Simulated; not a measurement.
# NiH (Fm-3m): elasticity against pressure

```
Ni H
1.0
     0.00000    1.83508    1.83508
     1.83508    0.00000    1.83508
     1.83508    1.83508    0.00000
Ni H
1 1
Direct
  0.00000 0.00000 0.00000
  0.50000 0.50000 0.50000
```

This is the zero-pressure cell. At each pressure cell and atoms are relaxed in this structure, and the constants are slopes of the stress at strains of ±0.005 with relaxed ions (the coefficients that govern stability under load). Level: PBEsol, PAW on the program's default frozen-core files (fitted under PBE), scalar-relativistic; k mesh 22×22×22, strains of ±0.005, Fermi-Dirac smearing of 0.050 eV, cutoff 420 eV. P is the pressure of the relaxed cell, less that of this one.

| P (GPa) | V/V₀ | C11 (GPa) | C12 (GPa) | C44 (GPa) |
| --- | --- | --- | --- | --- |
| 0.00 | 1.0000 | 317.7 | 177.3 | 85.4 |
| 1.00 | 0.9956 | 324.4 | 180.7 | 86.5 |
| 2.01 | 0.9913 | 331.1 | 184.1 | 87.7 |
| 4.04 | 0.9828 | 344.4 | 190.9 | 90.0 |
| 7.00 | ? | ? | ? | ? |
| 9.99 | 0.9601 | 382.8 | 210.8 | 96.9 |
| 14.98 | 0.9431 | 413.8 | 227.1 | 102.4 |

Problem. Does the bulk modulus from the constants agree with the pressure-volume curve?

Solution. A third-order Birch-Murnaghan fit to the volumes shown (F against f, f = [(V₀/V)^(2/3) − 1]/2) gives B₀ = 224.2 GPa and B′ = 4.5. Its −V dP/dV stands beside (C11 + 2C12)/3:

```csv
P (GPa),from P(V),from the constants
0.00,224.2,224.1
1.00,228.7,228.6
2.01,233.1,233.1
4.04,242.1,242.1
9.99,267.9,268.1
14.98,289.2,289.3
```

Problem. What are the pressure derivatives at zero pressure?

Solution. Slopes at V₀ of quadratic fits in −ln(V/V₀) through the first four rows shown, divided by B₀: dC11/dP = 6.7, dC12/dP = 3.4, dC44/dP = 1.2. The mean slopes up to 2.0 GPa are 6.7, 3.4, 1.2; curvature and scatter of the constants part the two. The combination (dC11/dP + 2 dC12/dP)/3 = 4.5 stands against B′.

Problem. Fill the row at 7.00 GPa.

Solution. Cubic fits in −ln(V/V₀) through all rows shown give C11 = 363.6, C12 = 200.8, C44 = 93.5 GPa. Computed: V/V₀ = 0.9712, C11 (GPa) = 363.7, C12 (GPa) = 200.8, C44 (GPa) = 93.5.

Problem. Does a shear stiffness soften?

Solution. C44 goes from 85.4 to 102.4 GPa; (C11 − C12)/2 goes from 70.2 to 93.4 GPa. Neither ends more than 3 % under its start, and the lattice stays mechanically stable over this range.

Caveats: the structure is a database entry and needn't be the stable phase; no other phase was computed; many crystals of this kind change structure within this range, and rows or crossings beyond such a change describe a metastable lattice; frozen-core PAW files fitted under PBE, their cores solved anew for the functional of the run; no spin polarisation, a magnetic state may lie lower; responses of metals move with mesh and smearing; phonons weren't checked at these pressures.

Wall times with 2 atoms in the input: PBEsol relaxation (7 runs), 6.5 to 15 s each; PBEsol elastic-constant run (7 runs), 29 to 40 s each. They ran on one thread of Intel Xeon 6975P-C (Granite Rapids). Launch command: `dft run input.yaml --threads 1 --pin off --max-ram 3072MiB --backend cpu --events-out ev --progress --plain --runs-dir out`. This isn't a like-for-like benchmark. The hosts were shared, and the program was a development build.
